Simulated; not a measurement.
Fe:

```
Fe
1.0
     2.41537    0.00000    0.00000
     1.20126    2.35867    0.00000
     0.00726   -0.00016    4.27309
Fe
2
Direct
  0.13700 0.22948 0.25000
  0.86300 0.77052 0.75000
```

This isn't the form of Fe at room conditions, which is bcc.

* Program: an electronic-structure code
* Task: single point
* Functional: PBEsol
* Potentials or basis: all-electron LAPW, scalar-relativistic
* Cutoff: 328 eV (chosen from the basis error)
* Basis error allowed: 0.001 eV/atom
* k mesh: 12 × 11 × 6
* Occupations: fermi-dirac, width 0.05 eV
* Spin: collinear spin, ferromagnetic start
* Starting moments: [3.0, 3.0] μB

On this cell: pressure -11.9 GPa; largest force 0.072 eV/Å; net moment 5.00 μB per cell; site moments Fe +2.54 μB; band gap on the k mesh none (metal or under the smearing width).

The same run follows on a disturbed copy (atoms moved at random, drawn with an rms of 0.05 Å):

```
CELL_PARAMETERS angstrom
2.41537 0.00000 0.00000
1.20126 2.35867 0.00000
0.00726 -0.00016 4.27309
ATOMIC_POSITIONS crystal
Fe 0.13124 0.23900 0.25477
Fe 0.86137 0.80432 0.74905
```

Q: What does the disturbed cell give?

A: The energy (extrapolated to zero smearing) moves by +0.9 meV/atom; pressure -11.8 GPa; largest force 0.223 eV/Å; net moment 5.02 μB per cell; site moments Fe +2.55 μB; band gap on the k mesh none (metal or under the smearing width).

Forces on the atoms (eV/Å):
```
Fe  -0.057  0.062 -0.207
Fe   0.057 -0.062  0.207
```

Stress tensor (GPa, compression positive):
```
-11.94   0.74   0.10
  0.74 -12.24  -0.19
  0.10  -0.19 -11.23
```

Cost: of two timed runs behind this (PBEsol single point; inputs of 2 atoms), the shorter took 80 s of wall time and the longer 84 s, on 2 threads of Arm Neoverse V2. Launch command: `dft run input.yaml --threads 2 --pin off --max-ram 6144MiB --backend cpu --events-out ev --progress --plain --runs-dir out`. The hosts were shared, and the program was a development build.
